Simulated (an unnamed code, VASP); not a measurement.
## LuH2: VASP beside the unnamed code

```
CELL_PARAMETERS angstrom
0.00000 2.50993 2.50993
2.50993 0.00000 2.50993
2.50993 2.50993 0.00000
ATOMIC_POSITIONS crystal
Lu 0.00000 0.00000 0.00000
H 0.25000 0.25000 0.25000
H 0.75000 0.75000 0.75000
```

Alike in both runs: functional PBE; k mesh 12 × 12 × 12; no spin polarisation.

The unnamed code relaxed the structure, and its values are those at the end. VASP's run is a single point on that final structure, the one shown.

```csv
,VASP,unnamed code
version,VASP 6.6.1,unnamed code
potentials or method,"VASP PAW PBE potentials, release 64 (Lu, H)",PAW plane waves
plane-wave cutoff (eV),520,420
occupations,"fermi-dirac, width 0.1 eV",fermi-dirac
valence electrons in the cell,27,27
```

The unnamed code gave:

| Item | Value |
| --- | --- |
| pressure (GPa) | 0.0 |

Estimate VASP's values.

pressure (GPa): 0.2.

Spin-orbit coupling is left out, which matters for the levels of Lu.
